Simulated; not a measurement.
## Gd2InGe2

The computed numbers are results of r²SCAN, scalar-relativistic (collinear spin) in a plane-wave PAW code at 500 eV, 4×4×6 k-mesh, Gaussian smearing of 0.05 eV. The datasets are the program's generated set soft_2.

```
Gd In Ge
1.0
     7.47643    0.00000    0.00000
     0.00000    7.40412    0.00000
     0.00000    0.00000    4.22426
Gd In Ge
4 2 4
Direct
  0.17900 0.68011 0.50000
  0.32100 0.18011 0.50000
  0.82100 0.31989 0.50000
  0.67900 0.81989 0.50000
  0.00000 0.00000 0.00000
  0.50000 0.50000 0.00000
  0.38192 0.88064 0.00000
  0.11808 0.38064 0.00000
  0.61808 0.11936 0.00000
  0.88192 0.61936 0.00000
```

The chain of runs began from a measured cell (COD), expanded in volume.

Magnetic state: antiferromagnetic, site spin moments Gd 7.12, -7.12 μB.

Cell and atoms are those of this level's equilibrium.

Path: Γ–X–S–Y–Γ–Z–U–R–T–Z | X–U | Y–T | S–R, with Γ = (0.000, 0.000, 0.000), X = (0.000, 0.500, 0.000), S = (0.500, 0.500, 0.000), Y = (0.500, 0.000, 0.000), Z = (0.000, 0.000, -0.500), U = (0.000, 0.500, -0.500), R = (0.500, 0.500, -0.500), T = (0.500, 0.000, -0.500) in reciprocal vectors of the calculation's cell.

Is it a metal or an insulator, and if it has a gap, where are the band edges on this path?

A metal: bands cross the Fermi level.

Bands as a text map, energy in eV from the Fermi level (dashes), each leg drawn with the same width, + spin up, o spin down, # both:
```
  5.57 |##### ################  ###### ############### ### # #############
  5.14 |#######   ##  ######## ######################## ###### ## ########
  4.71 |#####    ###### ##### ############# ########## # #### ########### 
  4.29 |########## ################################################ # ####
  3.86 |####### ###################      ######     #######  ####  #### ##
  3.43 |######## ############## ###### ##  ##############  # #########   #
  3.00 |######################   ########## ############## ###   #### ### 
  2.57 |#  ############### #### ###             ### ##### #  #########    
  2.14 |####### #################################  ##### #################
  1.71 |##################################################################
  1.29 |##################################################################
  0.86 |##### #### ####### ###########  #    ######### ####  ###### #  #  
  0.43 | ###             ##   ##     #          ##             # ##  ##   
  0.00 |##-------------###-###--###--######-##########--###########--##---
 -0.43 |###############  ####### ####      #        ####      #    ##  ###
 -0.86 |#########   ###########    #               #  ##     ###          
 -1.29 |###  ## ########  ######    #             #   ####   ####  ####   
 -1.71 |  ###    ###    ###    #######  ######## #####  ###    ### ### ###
 -2.14 |   ###############   #  #########     #########################   
 -2.57 |#####  #######  ############    ##   ##    ###  #     #    #####  
 -3.00 |  ###           ###   ##   ############### #     ####  ####    ###
 -3.43 |###  ###########  ##### ######    ####    ########   ####  ##   ##
 -3.86 | #            ##   # ###     #   ######  #        #  #  ##   #####
 -4.29 |## ##           ## ### #      ### #######          ##    ##     ##
 -4.71 |  #               #     #   ##   #   #   ##                   ##  
 -5.14 |          ##            #########     ########     ##    #####    
 -5.57 |##################################################################
 -6.00 |###    ##   ##    #######   ###        ####      ####  ####       
        Γ    X    S    Y    Γ    Z    U    R    T    ZX     UY    TS     R
```

Run time: 2.7 min on 4 threads of AMD EPYC 9R45 96-Core Processor (Zen 5), with other jobs on the host, peak memory 5 GiB.

Without a U the 4f levels of Gd lie too near the Fermi level, so their share of the states there, and what hangs on it, is overstated. Scalar-relativistic only: spin–orbit splittings of the heavy atoms' levels are missing. The run wasn't fully tested for a lower electronic state. Site moments are of spin, integrated over atomic spheres.
